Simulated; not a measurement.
Crystal: YTe.

```
Te Y
1.0
     0.00000    3.04000    3.04000
     3.04000    0.00000    3.04000
     3.04000    3.04000    0.00000
Te Y
1 1
Direct
  0.00000 0.00000 0.00000
  0.50000 0.50000 0.50000
```

| Quantity | Value |
| --- | --- |
| Program | unnamed code |
| Task | relaxation of cell and atoms |
| Functional | r2SCAN |
| Potentials or basis | built-in PAW |
| Cutoff | 500 eV (not typed: the program's choice for these potentials) |
| k mesh | 8 × 8 × 8 |
| Occupations | fermi-dirac, width 0.05 eV |
| Spin | no spin polarisation |
| Hubbard terms | Y d U = 5 eV |

At the start: volume 28.09 Å³/atom.

Where does the relaxation end?

It ends after 5 steps and the volume is 32.08 Å³/atom (+14.2 %); space group Fm-3m (No. 225, to 0.05 Å).

The path:
| step | energy change (eV) | largest force (eV/Å) | volume (Å³) |
| --- | --- | --- | --- |
| 1 | 0.0000 | 0.0000 | 56.19 |
| 2 | -0.1905 | 0.0000 | 64.81 |
| 3 | -0.1914 | 0.0000 | 64.35 |
| 4 | -0.1915 | 0.0000 | 64.16 |
| 5 | -0.1931 | 0.0000 | 64.16 |

Final structure:
```
CELL_PARAMETERS angstrom
0.00000 3.17749 3.17749
3.17749 0.00000 3.17749
3.17749 3.17749 0.00000
ATOMIC_POSITIONS crystal
Te 0.00000 0.00000 0.00000
Y 0.50000 0.50000 0.50000
```

Caveat: the plane-wave basis is chosen anew once the cell has moved, so the energies of steps on either side of that aren't comparable; U without spin polarisation on a metal has little footing; the PAW data sets come from PBE, with cores solved anew for the run's functional, which leaves a small shift of forces and pressure; the U is typed as a test and isn't derived for this compound.

Time and hardware: the r2SCAN+U cell relaxation behind this (2 atoms in its input) took 19 s of wall time on 2 threads of Arm Neoverse V1, with a peak memory of 0.6 GiB. The command was `dft run input.yaml --threads 2 --pin off --max-ram 5632MiB --backend cpu --events-out ev --progress --plain --runs-dir out`. The host was shared with other jobs. The program was a development build.
